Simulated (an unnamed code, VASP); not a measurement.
# Cross-check of Sn16Te5Se11 (SnSe0.7Te0.3, orthorhombic SnSe-type solid solution) between VASP and the unnamed code

One calculation is typed for both programs; each brings its own data sets. How far apart do they land? The cell is invented: As first built, before any earlier steps moved the atoms or strained the cell (in the runner's words): 1x2x2 conventional cells of the SnSe type (32 atoms: 11 Se, 16 Sn, 5 Te); Se/Te share their sites, the best of 600 random draws by like-pair counts in two shells; start lattice of SnSe; atoms moved at random by 0.02 A. It may not be a known or stable phase. The cell is taken from a series of runs on this material, whose earlier steps may have relaxed, scaled, displaced or heated it; both programs get it as it stands.

Program: the unnamed code. Level of theory: plane waves, with VASP 6.6.1 beside it; HSE06. Results are calculated unless marked as measured.

In doubt: a hybrid run on one k-point (step 3), which bears on gaps, levels and energies.

**1. Starting point**

The cell holds 32 atoms: 11 Se, 16 Sn and 5 Te. Its edges and angles: a = 11.618 Å, b = 8.460 Å, c = 8.981 Å, α = 90.0°, β = 90.0°, γ = 90.0°. It derives from SnSe (SnSe type, space group 62), repeated 1×2×2. As first built, before any earlier steps moved the atoms or strained the cell (in the runner's words): 1x2x2 conventional cells of the SnSe type (32 atoms: 11 Se, 16 Sn, 5 Te); Se/Te share their sites, the best of 600 random draws by like-pair counts in two shells; start lattice of SnSe; atoms moved at random by 0.02 A.

**2. VASP: single point, HSE06**

A single point takes one fixed geometry, so differences don't come from the geometry; what else differs is listed under the comparison.

Lines of VASP's logs that name or quote its potential files are left out.

The run reads the wave functions of an earlier VASP run, which isn't shown here.

Contents of INCAR:

```
SYSTEM = Sn16Te5Se11
PREC = Accurate
ENCUT = 400
EDIFF = 1E-06
NELM = 100
ISMEAR = -1
SIGMA = 0.01
LREAL = Auto
ALGO = Normal
LHFCALC = .TRUE.
AEXX = 0.25
GGA = PE
HFSCREEN = 0.208
LASPH = .TRUE.
NBANDS = 185
PRECFOCK = Fast
LORBIT = 11
LWAVE = .FALSE.
LCHARG = .FALSE.
ISIF = 2
```

Contents of POSCAR:

```
Sn16Te5Se11
1.0
   11.6175800000     -0.0001500000     -0.0016300000
   -0.0001100000      8.4602100000      0.0003800000
   -0.0012700000      0.0004100000      8.9811900000
Se Sn Te
11 16 5
Direct
    0.8535100000      0.1233200000      0.2386800000
    0.3585300000      0.1267000000      0.0110600000
    0.1441700000      0.3747900000      0.2582700000
    0.6420700000      0.3749800000      0.9940400000
    0.3588900000      0.1276200000      0.5100200000
    0.1490400000      0.3747400000      0.7583000000
    0.8533700000      0.6265400000      0.2387700000
    0.6375000000      0.8749400000      0.4905900000
    0.3584400000      0.6228600000      0.0109400000
    0.6447600000      0.8749700000      0.9903500000
    0.3588800000      0.6220700000      0.5100900000
    0.1210400000      0.1381300000      0.0381500000
    0.3826800000      0.3750600000      0.2997400000
    0.6160400000      0.1242800000      0.1980200000
    0.8897000000      0.3747600000      0.4435500000
    0.1222400000      0.1380000000      0.5383100000
    0.3856500000      0.3749300000      0.8010300000
    0.6080400000      0.1135500000      0.7056800000
    0.8797400000      0.3747400000      0.9734100000
    0.1208900000      0.6117700000      0.0384400000
    0.3918200000      0.8750100000      0.3083100000
    0.6158600000      0.6258400000      0.1978100000
    0.8774700000      0.8746700000      0.4486200000
    0.1222300000      0.6118900000      0.5382300000
    0.3877600000      0.8749000000      0.8087300000
    0.6082200000      0.6365700000      0.7058800000
    0.8835100000      0.8747900000      0.9727000000
    0.6370400000      0.3749200000      0.4844500000
    0.8602700000      0.1264100000      0.7387700000
    0.1380800000      0.8748200000      0.2612000000
    0.8603300000      0.6234400000      0.7387300000
    0.1387200000      0.8748000000      0.7614500000
```

Contents of KPOINTS:

```
Automatic mesh
0
Gamma
1 1 1
0 0 0
```

PAW data sets: Se, Sn_d and Te (PBE family, release 64).

Run with:

```sh
$ export OMP_NUM_THREADS=3
$ mpirun -np 1 vasp_gam
```

Numbers of over 12 decimals in the logs are rounded to 6 here.

Log:

```text
[banner, memory and clock lines left out]
running    1 mpi-ranks, on    1 nodes
[...]
Offloading initialized ...    1 GPUs detected
[...]
LDA part: xc-table for (Slater+PW92), standard interpolation
 found WAVECAR, reading the header
 POSCAR, INCAR and KPOINTS ok, starting setup
[...]
reading WAVECAR
 the WAVECAR file was read successfully
 initial charge from wavefunction
 entering main loop
       N       E                     dE             d eps       ncg     rms          rms(c)
DAV:   1    -0.146537797896E+03   -0.14654E+03   -0.10701E+01   387   0.986E+00    0.209E+01
DAV:   2    -0.146687017896E+03   -0.14922E+00   -0.77274E-01   476   0.209E+00    0.155E+01
DAV:   3    -0.146665845521E+03    0.21172E-01   -0.47345E-02   516   0.530E-01    0.970E+00
DAV:   4    -0.146659280205E+03    0.65653E-02   -0.17013E-02   475   0.287E-01    0.582E+00
[...]
DAV:  13    -0.146657961900E+03   -0.19726E-05   -0.39624E-07   219   0.295E-03    0.579E-02
DAV:  14    -0.146657963146E+03   -0.12458E-05   -0.22574E-07   211   0.227E-03    0.348E-02
DAV:  15    -0.146657963908E+03   -0.76248E-06   -0.11216E-07   204   0.174E-03
   1 F= -.14665796E+03 E0= -.14665796E+03  d E =-.241668E-11
```

From OUTCAR (step 2):

```text
  Total      -11.8491577     24.4583434     12.9701287     -0.0243069      0.0126541     -0.4929726
  in kB      -21.5063829     44.3922269     23.5409606     -0.0441174      0.0229673     -0.8947520
  external PRESSURE =      15.4756015 kB  Pullay stress =       0.0000000 kB

 POSITION                                       TOTAL-FORCE (eV/Angst)
 -----------------------------------------------------------------------------------
      9.91540      1.04328      2.14229        -0.791615     -0.012713      0.782714
      4.16522      1.07186      0.09880        -0.638192     -0.058161     -0.698240
      1.67454      3.17089      2.31948         0.723568      0.001844     -0.895408
      7.45800      3.17272      8.92676         0.657623      0.000629      0.802169
      4.16877      1.07985      4.58005        -0.707821     -0.072541     -0.776619
      1.73048      3.17067      6.81034         0.856849      0.000381     -0.742418
      9.91372      5.30063      2.14329        -0.786116      0.014031      0.784258
      7.40549      7.40228      4.40538         0.576081      0.001940      0.764512
      4.16412      5.26948      0.09791        -0.633234      0.055599     -0.701031
      7.48920      7.40274      8.89380         0.881877     -0.003014      0.853591
      4.16860      5.26300      4.58087        -0.709749      0.071604     -0.775284
      1.40613      1.16861      0.34249         0.397743     -0.024188      0.692180
      4.44539      3.17315      2.69154        -0.337609     -0.001251      0.432992
      7.15663      1.05142      1.77750         0.368050      0.052774     -0.628878
[...]
-----------------------------------------------------------------------------------
    total drift:                                0.008531      0.006858     -0.003918

  FREE ENERGIE OF THE ION-ELECTRON SYSTEM (eV)
  ---------------------------------------------------
  free  energy   TOTEN  =      -146.6579639081 eV

  energy  without entropy=     -146.6579639081  energy(sigma->0) =     -146.65796391

[... 3 further parts left out ...]
[key lines of the parts left out:]
E-fermi :   5.8091
```

The k-mesh is coarse for exact exchange; levels may shift by about 0.1 eV on a finer one.

(Continued in part 2 of 2.)

[Lines on the potential files, build, host, timing and source positions are cut from VASP's logs without a mark.]

[Logs are printed without paths, hosts, clocks, repeated set-up lines and the standing remarks that a program may print on its own settings, such as how far it seeks lower states.]

[Hosts, paths, dates, database ids (printed as entryN), source tags and the programs' standing remarks are cut or masked in the printed files.]

[VASP runs that did not converge can be left out without a line of their own.]
